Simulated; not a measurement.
Input and command of a calculation (plane waves; scalar-relativistic PAW potentials unless the input names others):

```yaml
crystal:
  lattice:
    - [7.4517846848, 0.0, 0.0]
    - [0.0, 7.4517846848, 0.0]
    - [0.0, 0.0, 7.4517846848]
  atoms:
    - { symbol: Ga, position: [0.0275132999, 0.0275132999, 0.0275132999] }
    - { symbol: In, position: [0.4672982029, 0.0155972674, 0.0155972674] }
    - { symbol: In, position: [0.0155972674, 0.4672982029, 0.0155972674] }
    - { symbol: In, position: [0.0155972674, 0.0155972674, 0.4672982029] }
    - { symbol: In, position: [0.4946065077, 0.4946065077, -0.0078457175] }
    - { symbol: In, position: [0.4946065077, -0.0078457175, 0.4946065077] }
    - { symbol: In, position: [0.7407640134, 0.2454005127, 0.2454005127] }
    - { symbol: In, position: [-0.0078457175, 0.4946065077, 0.4946065077] }
    - { symbol: In, position: [0.2454005127, 0.7407640134, 0.2454005127] }
    - { symbol: In, position: [0.2454005127, 0.2454005127, 0.7407640134] }
    - { symbol: In, position: [0.5086051936, 0.5086051936, 0.5086051936] }
    - { symbol: In, position: [0.7611258371, 0.7611258371, 0.2134149173] }
    - { symbol: In, position: [0.7611258371, 0.2134149173, 0.7611258371] }
    - { symbol: In, position: [0.2134149173, 0.7611258371, 0.7611258371] }
    - { symbol: In, position: [0.7667898407, 0.7667898407, 0.7667898407] }
basis:
  ecutwfc: 420
  xc_grid: 2
kpoints:
  mp_grid: { grid: [1, 1, 1], shift: [0.0, 0.0, 0.0] }
hamiltonian:
  xc: pbesol
scf:
  occupations: { method: gaussian, width: 0.1 }
  max_iter: 75
output:
  forces: true
  eigenvalues: true
```

```bash
dft run input.yaml --threads 4 --pin off --max-ram 8192MiB --backend cpu --events-out ev --progress --plain --runs-dir out
```

Abridged log:
```
Pseudopotentials: kind: paw
Pseudopotential: Ga, paw, valence charge 13, recommended cutoff 420 eV (normal)
Pseudopotential: In, paw, valence charge 13, recommended cutoff 420 eV (normal)
Functional definition: PBEsol
Crystal: 15 atoms, lattice volume = 413.791 Å³
Basis set: ecut = 420 eV, 8217 PW (Γ), exchange–correlation on 100×100×100 points (8 copies of the dense FFT grid, shifted against one another)
Bands: 117, of which v1, the nominal top of the filled ones, is band 98 counted from 1 (97 counted from 0)
Symmetry: 6 space group operations
Space group: R3m (ITA 160), of the structure as read, at distance tolerance 7.5e-5 Å
k-points: 1
Initial density: superposition of atomic densities (neutral atoms: chi_scale 0, normalization atom), corrected by the library's trained network
Initial wavefunctions: pseudopotential atomic-orbital guess
Functional: x = pbesol(κ = 0.804, μ = 0.12345679), c = pbesol(β = 0.046)
SCF iter   1: F=—  HF=-81105.039406 eV  |F-HF|=—  |Δ(HF+E_count)|=         —  Δρ=7.01e-3  dr2=5.00e-1  ethr=1.77e-3  ⟨swp⟩=8.0  Hψ=480  notcnv=0
SCF iter   2: F=—  HF=-81104.924353 eV  |F-HF|=—  |Δ(HF+E_count)|=   1.15e-1  Δρ=4.72e-3  dr2=1.67e-1  ethr=2.56e-4  ⟨swp⟩=2.0  Hψ=239  notcnv=0  defer=11
SCF iter   3: F=—  HF=-81104.895653 eV  |F-HF|=—  |Δ(HF+E_count)|=   2.87e-2  Δρ=1.87e-3  dr2=4.24e-2  ethr=8.57e-5  ⟨swp⟩=2.0  Hψ=202  notcnv=0  defer=11
SCF iter   4: F=—  HF=-81104.889662 eV  |F-HF|=—  |Δ(HF+E_count)|=   5.99e-3  Δρ=8.21e-4  dr2=5.23e-3  ethr=2.17e-5  ⟨swp⟩=2.0  Hψ=205  notcnv=0  defer=11
SCF iter   5: F=—  HF=-81104.887733 eV  |F-HF|=—  |Δ(HF+E_count)|=   1.93e-3  Δρ=3.30e-4  dr2=9.75e-4  ethr=2.68e-6  ⟨swp⟩=2.0  Hψ=205  notcnv=0  defer=11
SCF iter   6: F=—  HF=-81104.887508 eV  |F-HF|=—  |Δ(HF+E_count)|=   2.25e-4  Δρ=1.30e-4  dr2=2.26e-4  ethr=5.00e-7  ⟨swp⟩=2.0  Hψ=205  notcnv=0  defer=11
SCF iter   7: F=—  HF=-81104.887492 eV  |F-HF|=—  |Δ(HF+E_count)|=   1.57e-5  Δρ=4.92e-5  dr2=3.33e-5  ethr=1.16e-7  ⟨swp⟩=2.0  Hψ=127  notcnv=0  defer=11
SCF iter   8: F=—  HF=-81104.887470 eV  |F-HF|=—  |Δ(HF+E_count)|=   2.17e-5  Δρ=1.90e-5  dr2=4.50e-6  ethr=1.71e-8  ⟨swp⟩=2.0  Hψ=138  notcnv=0  defer=11
SCF iter   9: F=—  HF=-81104.887470 eV  |F-HF|=—  |Δ(HF+E_count)|=   1.40e-7  Δρ=7.54e-6  dr2=7.25e-7  ethr=2.31e-9  ⟨swp⟩=2.0  Hψ=129  notcnv=0  defer=11
SCF iter  10: F=-81104.887470 eV  HF=-81104.887470 eV  |F-HF|=3.17e-8  |Δ(HF+E_count)|=   3.64e-8  Δρ=2.29e-6  dr2=6.12e-8  ethr=5.13e-11  ⟨swp⟩=11.0  Hψ=515  notcnv=0
SCF 1 converged in 10 iterations: F = -81104.887470 eV  dr2 = 6.12e-8
SCF converged after 10 iterations
Free energy (F): -81104.887470 eV
Harris-Foulkes:  -81104.887470 eV  (|F-HF|=3.17e-8)
Internal energy: -81104.715062 eV  (E = F + TS)
E sigma→0 (E₀):  -81104.801266 eV
Entropy (-TS):   -0.172408 eV (-11.494 meV/atom)
Fermi energy:    9.332420 eV
--- Forces (eV/Å), atoms counted from 1 ---
  atom   1  Ga     0.41007487     0.41007487     0.41007487
  atom   2  In     0.20859179     0.38930359     0.38930359
  atom   3  In     0.38930359     0.20859179     0.38930359
  atom   4  In     0.38930359     0.38930359     0.20859179
  atom   5  In     0.20915427     0.20915427     0.53215512
  atom   6  In     0.20915427     0.53215512     0.20915427
  atom   7  In    -0.62564827    -0.43042314    -0.43042314
  atom   8  In     0.53215512     0.20915427     0.20915427
  atom   9  In    -0.43042314    -0.62564827    -0.43042314
  atom  10  In    -0.43042314    -0.43042314    -0.62564827
  atom  11  In     0.18577795     0.18577795     0.18577795
  atom  12  In    -0.29862970    -0.29862970    -0.00496106
  atom  13  In    -0.29862970    -0.00496106    -0.29862970
  atom  14  In    -0.00496106    -0.29862970    -0.29862970
  atom  15  In    -0.44482193    -0.44482193    -0.44482193
```

Question: What is wrong with this input?

Answer: The fault is one k-point for a small cell (kpoints.mp_grid.grid: [3, 3, 3] → [1, 1, 1], the first being the value of the sound run). Setting it back cures it. The run converged all the same, with an energy at zero smearing 462 meV/atom below the reference's, largest force 0.873 eV/Å, no gap on the mesh, so convergence alone doesn't show that an input is right. A reference run on usual settings, whose relaxation ended at this geometry, converged, and the end of its own relaxation has largest force 0.017 eV/Å, no gap on the mesh.

Time: 1.3 s on 4 threads of Arm Neoverse V2 (shared host), peak memory 0.48 GiB.